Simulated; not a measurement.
Crystal: TlBi2.

```xyz
3
Lattice="5.7087 0.0000 0.0000 -2.8543 4.9438 0.0000 0.0000 0.0000 3.3938" Properties=species:S:1:pos:R:3 pbc="T T T"
Bi    0.0000    3.2959    1.6969
Bi    2.8543    1.6479    1.6969
Tl    0.0000    0.0000    0.0000
```

The cell is a database's computed one.

* Program: an electronic-structure code
* Task: relaxation of cell and atoms
* Functional: RPBE
* Potentials or basis: built-in PAW
* Cutoff: 420 eV (not typed: the program's choice for these potentials)
* k mesh: 6 × 6 × 8
* Occupations: fermi-dirac, width 0.05 eV
* Spin: no spin polarisation

At the start: volume 31.93 Å³/atom.

Problem. Where does the relaxation end?

Solution. It ends after 5 steps and the volume is 33.86 Å³/atom (+6.0 %); space group P6/mmm (No. 191, to 0.05 Å).

Step by step:
```tsv
step	energy change (eV)	largest force (eV/Å)	volume (Å³)
1	0.0000	0.0000	95.78
2	-0.0384	0.0000	101.81
3	-0.0388	0.0000	101.60
4	-0.0389	0.0000	101.57
5	-0.0401	0.0000	101.57
```

Final structure:
```
Bi Tl
1.0
     5.83424    0.00000    0.00000
    -2.91712    5.05260    0.00000
     0.00000    0.00000    3.44565
Bi Tl
2 1
Direct
  0.33333 0.66667 0.50000
  0.66667 0.33333 0.50000
  0.00000 0.00000 0.00000
```

Caveat: the plane-wave basis is chosen anew once the cell has moved, so the energies of steps on either side of that aren't comparable; the PAW data sets come from PBE, with cores solved anew for the run's functional, which leaves a small shift of forces and pressure.

The RPBE cell relaxation behind this (3 atoms in its input) took 4.7 s of wall time on 2 threads of AMD EPYC 9R45 (Zen 5), with a peak memory of 0.49 GiB. Command: `dft run input.yaml --threads 2 --pin off --max-ram 5632MiB --backend cpu --events-out ev --progress --plain --runs-dir out`. The host was shared, so the time is rough. The program was a development build.
